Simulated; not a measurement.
ZnO2H2 (P-3m1) from a database of computed structures, relaxed with r2SCAN+rVV10. Space group P-3m1 (No. 164), trigonal; a = 3.174 Å, c = 4.524 Å in the conventional setting, 7.90 Å³ an atom. Zn has 6 O at 2.10 Å; H has 1 O at 0.96 Å; O has 1 H at 0.96 Å and 3 Zn at 2.10 Å.

The axes x, y and z are those of this cell:
```
Zn H O
1.0
     3.17445    0.00000    0.00000
    -1.58723    2.74916    0.00000
     0.00000    0.00000    4.52439
Zn H O
1 2 2
Direct
  0.00000 0.00000 0.00000
  0.66667 0.33333 0.55857
  0.33333 0.66667 0.44143
  0.66667 0.33333 0.77179
  0.33333 0.66667 0.22821
```

Unstrained: With PBE the valence top lies at M and the conduction bottom at Γ, 2.610 eV higher; the smallest vertical gap, at Γ, is 2.874 eV. The r2SCAN gap is indirect, 3.199 eV (M to Γ), below the direct gap of 3.466 eV at Γ. The HSE06 gap is indirect, 4.558 eV (M to Γ), below the direct gap of 4.894 eV at Γ. Meshes: PBE 12×12×6, r2SCAN 12×12×6, HSE06 6×6×4. Strains are changes of length per length. After each strain the atoms were relaxed again with r2SCAN+rVV10 within the symmetry that the strain leaves, so tilts or polar shifts that break it weren't tested; points keep the names that they have in the unstrained zone. No spin polarisation and no zero-point or thermal motion.

Q: Estimate what uniaxial +3.95 % along y, other directions held does to the gap.

A: PBE: the gap goes from 2.610 to 2.387 eV (-0.223 eV); the M points, equivalent before, split by 118 meV, and the valence top lies at those like (0, 1/2, 0). r2SCAN: the gap goes from 3.199 to 2.961 eV (-0.238 eV); the M points, equivalent before, split by 122 meV, and the valence top lies at those like (0, 1/2, 0). HSE06: the gap goes from 4.558 to 4.293 eV (-0.265 eV); the M points, equivalent before, split by 124 meV, and the valence top lies at those like (0, 1/2, 0).

Q: Apply uniaxial +5.93 % along x, other directions held. How far does the gap move, against the unstrained cell?

A: PBE: the gap goes from 2.610 to 2.340 eV (-0.270 eV); the edges go from M → Γ to Γ–M (0.99) → Γ. r2SCAN: the gap goes from 3.199 to 2.907 eV (-0.292 eV). HSE06: the gap goes from 4.558 to 4.228 eV (-0.330 eV).

Q: Apply isotropic +1.84 % on every length. How far does the gap move, against the unstrained cell?

A: PBE: the gap goes from 2.610 to 2.444 eV (-0.166 eV). r2SCAN: the gap goes from 3.199 to 3.016 eV (-0.183 eV). HSE06: the gap goes from 4.558 to 4.355 eV (-0.203 eV).

Where an edge lies off the special points, it is a point of the mesh or the k point where a search put PBE's edge or least direct gap, reused for the other functionals, whose own edges may lie a little apart.

The meshes of the hybrids are coarse, so their gaps aren't converged to the digits shown.

Wall times with 5 atoms in the input: PBE single point (4 runs), 2.5 to 5.4 s each; r2SCAN single point (4 runs), 6 to 15 s each; HSE06 single point (4 runs), 44 to 65 s each. They ran on 4 threads of Arm Neoverse N1. Launch command: `dft run input.yaml --threads 4 --pin off --max-ram 4608MiB --backend cpu --events-out ev --progress --plain --runs-dir out`. This isn't a like-for-like benchmark. The hosts were shared, so the times are rough. The program was a development build.
